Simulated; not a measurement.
Runs of the program on ZrSnTe. It takes space group P4/nmm (No. 129, tetragonal). Conventional cell: a = 4.097 Å, b = 4.097 Å, c = 8.786 Å, α = 90.00°, β = 90.00°, γ = 90.00°. Te (site symmetry 4mm) has 5 Zr at 3.07 to 3.13 Å as nearest neighbours. Sn (site symmetry -4m2) has 4 Sn at 2.90 Å and 4 Zr at 3.09 Å as nearest neighbours. Zr (site symmetry 4mm) is surrounded by 5 Te at 3.07 to 3.13 Å and 4 Sn at 3.09 Å. The cell comes from a database or a generator and needn't be the stable form of this composition.

```csv
task,level,U,cell,cutoff (eV),points for each segment of the path,hubbard projectors,double counting,gap on the mesh (eV),pressure (GPa),relaxed volume (Å³/atom),largest force (eV/Å)
band structure,PBEsol,-,as given,420,14,-,-,none,-3.3,-,0.10
band structure,revPBE,-,as given,420,14,-,-,none,(a),-,0.11
band structure,PBE,-,as given,420,14,-,-,none,0.4,-,0.11
band structure,RPBE,-,as given,420,14,-,-,none,2.4,-,0.12
band structure,LDA,-,as given,420,14,-,-,none,-5.2,-,0.08
relaxation of cell and atoms,LDA+U,Zr d U = 8 eV,relaxed,420,-,ortho-atomic (the default),fll (the default),0.28,0.0,25.33,0.01
relaxation of cell and atoms,LDA+U,Zr d U = 6 eV,relaxed,420,-,ortho-atomic (the default),fll (the default),(b),0.0,24.49,-
band structure,BLYP,-,as given,420,14,-,-,none,5.7,-,0.12
band structure,r2SCAN,-,as given,500,14,-,-,none,-0.1,-,0.03
```

Alike in all rows: potentials or basis built-in PAW; no spin polarisation; k mesh 5 × 5 × 3; smearing fermi-dirac 0.05 eV.

Q: Estimate the missing entries.

A: (a) 1.8; (b) 0.33.

Caveats: spin-orbit coupling is left out, which moves the levels of the heavy elements; the PAW data sets come from PBE, with cores solved anew for the run's functional, which leaves a small shift of forces and pressure (some runs); odd divisions of the mesh miss points on the zone boundary, where band edges often lie, so the gap on the mesh can be too wide (some runs); the plane-wave basis is chosen anew once the cell has moved, so the energies of steps on either side of that aren't comparable (some runs); the U is typed as a test and isn't derived for this compound (some runs).

A k mesh can miss the band edges, and the runs leave out spin-orbit coupling on Sn, Te, Zr.

A gap of «none» marks a metal or a gap under the smearing width.

Time and hardware: 9 timed runs behind this (inputs of 6 atoms) took 17 to 31 s of wall time each (median 26 s), on 2 threads of Arm Neoverse V1. For example: PBE band structure, 17 s; RPBE band structure, 17 s; PBEsol band structure, 17 s; LDA+U cell relaxation (2 runs), 26 to 28 s each; revPBE band structure, 28 s; r2SCAN band structure, 31 s. Launch command: `dft run input.yaml --threads 2 --pin off --max-ram 5632MiB --backend cpu --events-out ev --progress --plain --runs-dir out`. Each time covers all that its run computed. The hosts were shared with other jobs. The program was a development build.
